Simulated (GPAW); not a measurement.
Runs of GPAW 26.7.0 on AlAs. The structure is cubic, space group F-43m (No. 216). The conventional cell has a = 5.661 Å, b = 5.661 Å, c = 5.661 Å, α = 90.00°, β = 90.00°, γ = 90.00°. As (site symmetry -43m) is surrounded by 4 Al at 2.45 Å. Al (site symmetry -43m) has 4 As at 2.45 Å as nearest neighbours. 

```csv
task,level,potentials or basis,spin,cell,k mesh,cutoff (eV),smearing,maxiter,band path,band points,spin axis theta (degrees),spin axis phi (degrees),mesh quality,gap on the mesh (eV),pressure (GPa),V0 of scaled cells (Å³/atom),B0 (GPa)
band structure,GLLB-SC,"the program's PAW data sets (release 1.2.1) made for this functional, pw",off,as given,8 × 8 × 8,600,fermi-dirac 0.05 eV,150,"GXWKGLUWLK,UX",100,-,-,not flagged,2.49,-,-,-
band structure,AM05,"PAW data sets generated in the run's folder for this functional, pw","SOC, no magnetisation",as given,8 × 8 × 8,600,fermi-dirac 0.05 eV,150,"GXWKGLUWLK,UX",80,90,0,not flagged,1.28,(b),-,-
Wannier functions,r2SCAN,"GPAW PAW data sets (gpaw-data 1.2.1), pw",off,as given,8 × 8 × 8,600,fermi-dirac 0.05 eV,150,-,-,-,-,not flagged,1.80,0.9,-,-
gruneisen,AM05,"PAW data sets generated in the run's folder for this functional, pw",off,relaxed,8 × 8 × 8,510,fermi-dirac 0.05 eV,150,-,-,-,-,not flagged,1.41,0.0,-,-
single point,LDA,"the program's PAW data sets (release 1.2.1) made for this functional, pw",off,as given,7 × 7 × 7,450,fermi-dirac 0.05 eV,80,-,-,-,-,not flagged,1.45,-1.0,-,-
equation of state,LDA,"JTH PAW 2.0, LDA, pw",off,as given,8 × 8 × 8,600,fermi-dirac 0.05 eV,150,-,-,-,-,not flagged,-,-,(a),76
equation of state,PW91,"PAW data sets generated in the run's folder for this functional, pw",off,as given,8 × 8 × 8,600,fermi-dirac 0.05 eV,150,-,-,-,-,not flagged,-,-,23.51,68
```

Task: Estimate the missing entries.

Result: (a) 22.24; (b) 1.1.

Caveats: the cutoff is short for stress and forces, so pressures can be off by a GPa or more (some runs); the GLLB-SC gap is the Kohn-Sham gap of the path plus the derivative discontinuity (some runs); a model potential gives levels but no total energy (some runs); spin-orbit coupling was added after a scalar SCF, so levels and gaps hold it while energy, forces, pressure and moments don't (some runs); this program's spin-orbit splittings come out too wide for heavy elements (some runs); the PAW data sets were made with another functional, which shifts forces and pressure a little (some runs); the density grid can change from cell to cell, which puts small steps into energies and stress (some runs).

A k mesh can miss the band edges, and rows without SOC leave out spin-orbit coupling on As.

Runs at the PBE level aren't shown here.

Time and hardware: 7 timed runs behind this (inputs of 2 atoms) took 3.4 s to 6 min of wall time each (median 56 s), on one thread of Arm Neoverse V2 or Intel Xeon Platinum 8259CL (Skylake/Cascade Lake). Of these: LDA single point, 3.4 s; AM05 band structure, 25 s; GLLB-SC band structure, 31 s; PW91 equation of state, 56 s; LDA equation of state, 73 s. This isn't a like-for-like benchmark. The hosts were shared with other jobs.
